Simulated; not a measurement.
## Li₅Sn₂: a bulk modulus from differences

The cell was found by a structure search, and a cell as deposited in COD relaxes into it.

Level of theory: DFT PBE, scalar-relativistic, plane waves, PAW. Plane waves to 420 eV, a 12×12×12 mesh through Γ for the 7-atom cell and 0.10 eV Gaussian smearing; no spin polarisation.

```cif
data_structure
_symmetry_space_group_name_H-M 'R-3m:H'
_symmetry_Int_Tables_number 166
_cell_length_a 4.7173
_cell_length_b 4.7173
_cell_length_c 19.7791
_cell_angle_alpha 90.000
_cell_angle_beta 90.000
_cell_angle_gamma 120.000
_cell_volume 381.18
loop_
_atom_site_label
_atom_site_type_symbol
_atom_site_symmetry_multiplicity
_atom_site_Wyckoff_symbol
_atom_site_fract_x
_atom_site_fract_y
_atom_site_fract_z
_atom_site_occupancy
Li1 Li 3 b 0.66667 0.33333 0.83333 1
Li2 Li 6 c 0.66667 0.33333 0.97891 1
Li3 Li 6 c 0.33333 0.66667 0.88077 1
Sn1 Sn 6 c 0.00000 0.00000 0.92618 1
```

The cell was set to several volumes, with shape and atoms relaxed at each where symmetry leaves them free. Pressure is positive in compression, and energies count from the lowest row. No row has a gap on its mesh.

| row | V (Å³/atom) | P (GPa) | ΔE (meV/atom) |
| --- | --- | --- | --- |
| 1 | 15.973 | 4.91 | 30.0 |
| 2 | 16.518 | 3.39 | 16.0 |
| 3 | 17.062 | ? | ? |
| 4 | 17.607 | 0.97 | 1.6 |
| 5 | 18.151 | 0.01 | 0.0 |
| 6 | 18.696 | -0.82 | 1.4 |
| 7 | 19.240 | -1.54 | 5.5 |
| 8 | 19.967 | -2.33 | 14.3 |

Problem. Find B = −V·ΔP/ΔV from rows 4 and 6 and from rows 1 and 2, and from the two its slope B′ and its value B0 at zero pressure.

Solution. Rows 4 and 6 give −(17.607 + 18.696)/2 × (-0.82 − (0.97))/(18.696 − 17.607) = 29.8 GPa at a mean pressure of 0.08 GPa. Rows 1 and 2 give −(15.973 + 16.518)/2 × (3.39 − (4.91))/(16.518 − 15.973) = 45.3 GPa at a mean pressure of 4.15 GPa. So B′ = (45.3 − 29.8)/(4.15 − (0.08)) = 3.81 and B0 = 29.8 − 3.81 × (0.08) = 29.5 GPa. A third-order Birch–Murnaghan fit to all the energies gives B0 = 29.7 GPa and B′ = 4.0.

Problem. Estimate the pressure and energy of row 3.

Solution. From row 5, V0 = 18.151 × (1 + (0.01)/29.5) = 18.157 Å³/atom. Murnaghan's form P = (B0/B′)·[(V0/V)^B′ − 1] gives (29.5/3.81) × [(18.157/17.062)^3.81 − 1] = 2.07 GPa; the computed pressure is 2.09 GPa, so the estimate is off by -0.02 GPa. The work of compression from row 4, with the mean of the two pressures, gives ΔE = 1.6 + (2.07 + 0.97)/2 × (17.607 − 17.062)/160.2 × 1000 = 6.8 meV/atom (1 eV/Å³ = 160.2 GPa); the computed value is 6.7 meV/atom.

All volumes keep the k mesh of the relaxed cell. A later test with randomly moved atoms came back to the same energy, though modes that don't fit the test's cell weren't probed.

Wall-clock times with 7 atoms in the input, where recorded: PBE fixed-volume relaxation (7 runs), 2.2 to 2.9 min each; PBE cell relaxation (4 runs), 10 s to 2.9 min each. They ran on one thread of Arm Neoverse V2. Launch command: `dft run input.yaml --threads 1 --pin off --max-ram 2560MiB --backend cpu --events-out ev --progress --plain --runs-dir out`. Each time covers all that its run computed. The hosts were shared, so the times are rough. The program was a development build.
